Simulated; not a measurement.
**SiC: from supercell energies to defect levels (Li interstitial)**

The calculation used an electronic-structure code, DFT PBE, scalar-relativistic, plane waves, PAW. Settings: 420 eV cutoff, 2×2×2 k-mesh, Gaussian smearing of 0.01 eV, collinear spin in charge 0 alone.

Host crystal, relaxed:

```
Si C
1.0
     0.00000    2.18986    2.18986
     2.18986    0.00000    2.18986
     2.18986    2.18986    0.00000
Si C
1 1
Direct
  0.25000 0.25000 0.25000
  0.00000 0.00000 0.00000
```

The Li interstitial was set at (0.500, 0.500, 0.500) of the host cell, in a supercell of 32 sites (336 Å³), relaxed at fixed cell in each charge q. The host's Kohn–Sham gap is 1.37 eV and its static dielectric constant 10.4 (mean). For each charge: the supercell's free energy over the neutral one with q electrons exchanged at the valence band top, F(q) − F(0) + qE_v; the image-charge term; and the term that aligns the potential far from the defect with the host's.

| q | F(q) − F(0) + qE_v (eV) | image charge (eV) | alignment (eV) |
| --- | --- | --- | --- |
| +1 | -1.962 | 0.288 | 0.101 |
| 0 | 0.000 | 0.000 | 0.000 |

**Question.** Add the terms and find the levels between neighbouring charges, ε(q/q′) = [A(q′) − A(q)]/(q − q′), with and without the two corrections.

**Answer.** A(q): -1.573 eV for +1, 0.000 eV for 0.
| level | corrected (eV over E_v) | uncorrected (eV) |
| --- | --- | --- |
| (+1/0) | 1.57 | 1.96 |

As a check, a point charge in a simple cubic cell of this volume has q²αe²/(2εL) = 0.283 q² eV (e² = 14.40 eV Å, α = 2.837, L = 6.95 Å); the shape of the real cell can change it somewhat. The term grows as q², so it pushes donor levels down and acceptor levels up.

**Question.** Which of these charges is lowest with the Fermi level at the valence band top, at mid-gap and at the conduction band bottom?

**Answer.** The line A(q) + qE_F that lies lowest gives the charge: +1 at E_F = 0.00 eV, +1 at E_F = 0.69 eV, +1 at E_F = 1.37 eV. (+1/0) falls outside this Kohn–Sham gap, so the change of charge isn't reached within it; the real gap is usually wider and may hold a localised level, while a level that comes from a carrier in the host's bands only marks the band edge and moves with it. In charge 0 the cell has partly filled levels, from a carrier spread over the host's bands, a defect level that the small cell broadens into a band, or a degenerate defect level that the symmetric start can't split, so the levels beside it are doubtful. In charge 0 the extra carrier may sit in the host's bands, sampled away from their edge; a term of -0.20 eV would put the level beside it at that edge (it also undoes corrections that don't apply to a spread carrier) and isn't included above. Charges beyond those computed could lie lower near the band edges.

**Question.** The neutral defect forms at 3.09 eV with atoms taken from and returned to the elements. What are the formation energies at those three Fermi levels, and what share of sites would hold the defect at 1200 K with E_F at mid-gap, if the host still stood at that temperature?

**Answer.** E_f = E_f(0) + A(q) + qE_F = 1.52, 2.20, 2.89 eV. In the dilute limit the share is exp(−E_f/k_BT) = exp(−2.202/0.1034) = 5.7×10⁻¹⁰, leaving out degeneracy and vibrational entropy. This is the Li-rich limit; a poorer supply of Li, or a competing compound of it, raises E_f. The small cell and the narrow Kohn–Sham gap leave errors of tenths of an eV or more, which change the share by orders of magnitude.

Run times: 6 of the runs behind this took 1.4 to 25 s of wall time each (median 2.9 s), on 1 to 4 threads of Arm Neoverse V1 (where recorded). For example: PBE single point (32 atoms), 2.4 s on 4 threads; PBE relaxation (2 runs, 33 atoms), 7.2 to 25 s each on 4 threads. Launch command of the longest: `dft run input.yaml --threads 4 --pin off --max-ram 8192MiB --backend cpu --events-out ev --progress --plain --runs-dir out`. This isn't a like-for-like benchmark. Some machines were shared, so the times are rough. The program was a development build.
